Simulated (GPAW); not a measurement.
The system is MoP.

```
CELL_PARAMETERS angstrom
3.22300 0.00000 0.00000
-1.61150 2.79120 0.00000
0.00000 0.00000 3.19100
ATOMIC_POSITIONS crystal
Mo 0.00000 0.00000 0.00000
P 0.33333 0.66667 0.50000
```

| Item | Value |
| --- | --- |
| Program | GPAW 26.7.0 |
| Task | relaxation of cell and atoms |
| Functional | PBEsol |
| Potentials or basis | PAW data sets generated in the run's folder for this functional |
| Cutoff | 600 eV |
| Basis | pw |
| k mesh | 10 × 10 × 8 |
| Occupations | fermi-dirac, width 0.05 eV |
| Spin | no spin polarisation |

At the start: pressure -3.5 GPa; volume 14.35 Å³/atom.

Question: Where does the relaxation end?

Answer: Over 3 steps the energy falls by 2.3 meV/atom and the volume is 14.14 Å³/atom (-1.5 %); space group P-6m2 (No. 187, to 0.05 Å).

Step by step:
```tsv
step	energy change (eV)	largest force (eV/Å)	pressure (GPa)	volume (Å³)
1	0.0000	0.0000	-3.46	28.71
2	-0.0032	0.0000	-1.91	28.52
3	-0.0045	0.0000	0.02	28.29
```

Final structure:
```xyz
2
Lattice="3.2089 0.0000 0.0000 -1.6045 2.7790 0.0000 0.0000 0.0000 3.1721" Properties=species:S:1:pos:R:3 pbc="T T T"
Mo    0.0000    0.0000    0.0000
P     0.0000    1.8527    1.5861
```

Caveat: the real-space grid changes only in steps as the cell moves.

The PBEsol cell relaxation behind this (2 atoms in its input) took 43 s (wall time) on one thread of Intel Xeon Platinum 8488C (Sapphire Rapids). The host was shared with other jobs, which can slow a run.
